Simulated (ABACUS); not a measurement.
# NbC (Niobocarbide) under changes of volume

One of the cells (11.158 Å³/atom); the others are scaled copies at fixed shape and fractional positions:

```xyz
2
Lattice="0.0000 2.2346 2.2346 2.2346 0.0000 2.2346 2.2346 2.2346 0.0000" Properties=species:S:1:pos:R:3 pbc="T T T"
Nb    0.0000    0.0000    0.0000
C     2.2346    2.2346    2.2346
```

* Program: ABACUS 3.10.1
* Functional: PBE
* Potentials or basis: PseudoDojo NC SR 0.4.1 PBE standard
* Cutoff: 1361 eV
* Density cutoff: 5442 eV
* Basis: TZDP LCAO (the cutoffs set its grid)
* k mesh: 10 × 10 × 10
* Occupations: fermi-dirac, width 0.05 eV
* Spin: no spin polarisation

| volume (Å³/atom) | energy over the lowest point (meV/atom) | pressure (GPa) |
| --- | --- | --- |
| 10.488 | ? | ? |
| 10.711 | 29.76 | 17.7 |
| 10.934 | 10.39 | 10.3 |
| 11.158 | 0.78 | 3.6 |
| 11.381 | 0.00 | -2.4 |
| 11.604 | 7.15 | -7.8 |
| 11.827 | 21.47 | -12.6 |

Problem. What does the run at 10.488 Å³/atom give?

Solution. Energy over the lowest point 59.99 meV/atom; pressure 25.9 GPa.

Worked out: A Birch-Murnaghan fit of order 3 (a polynomial in V^(-2/3)) to the other rows has its minimum at 11.29 Å³/atom with B0 = V·E''(V) = 301 GPa and B' = 4.2. It gives 59.94 meV/atom at 10.488 Å³/atom, against the run's 59.99, and -dE/dV = 25.9 GPa, against 25.9.

Energies are extrapolated to zero smearing.

Caveats: the atomic orbitals were generated for these runs and aren't a published set; the basis of atomic orbitals isn't converged, which shifts pressures, moduli and gaps.

Run times: 7 timed runs behind this (PBE equation of state; inputs of 2 atoms) needed 8.9 to 11 s of wall time each (median 9.6 s), on 4 MPI ranks of AMD EPYC 7B13 (Zen 3). Launch command: `OMP_NUM_THREADS=1 mpirun -np 4 abacus > log`. The hosts were shared, so the times are rough.
